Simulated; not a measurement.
SiO2:

```
Si O
1.0
    -2.47729    2.47729    3.65567
     2.47729   -2.47729    3.65567
     2.47729    2.47729   -3.65567
Si O
2 4
Direct
  0.75000 0.25000 0.50000
  0.00000 0.00000 0.00000
  0.87500 0.02821 0.65321
  0.77821 0.12500 0.15321
  0.97179 0.62500 0.84679
  0.37500 0.22179 0.34679
```

The cell comes from a database or a generator and needn't be the stable form of this composition.

Base run:

```yaml
Program: an electronic-structure code
Functional: PBEsol
Potentials_or_basis: all-electron LAPW, scalar-relativistic
Cutoff: 554 eV
Density_cutoff: 2217 eV
Basis_error_allowed: 0.001 eV/atom
k_mesh: 8 × 8 × 8
Occupations: fermi-dirac, width 0.05 eV
Spin: no spin polarisation
```

Its results: band gap on the k mesh 5.90 eV, direct; pressure 2.1 GPa; largest force 0.142 eV/Å.

Question: The run is repeated on the same cell with these changes: functional from PBEsol to r2SCAN; basis error allowed from 0.001 eV/atom to 0.002 eV/atom. What comes out?

Answer: Band gap on the k mesh 6.55 eV, direct; pressure 0.0 GPa; largest force 0.010 eV/Å.

Not every run made on this cell is shown here.

Wall-clock times with 6 atoms in the input: r2SCAN band structure, 36 s on 4 threads of Intel Xeon 6975P-C (Granite Rapids); PBEsol single point, 55 s on 4 threads of Intel Xeon Platinum 8259CL (Skylake/Cascade Lake). Each time covers all that its run computed. The hosts were shared, and the program was a development build.
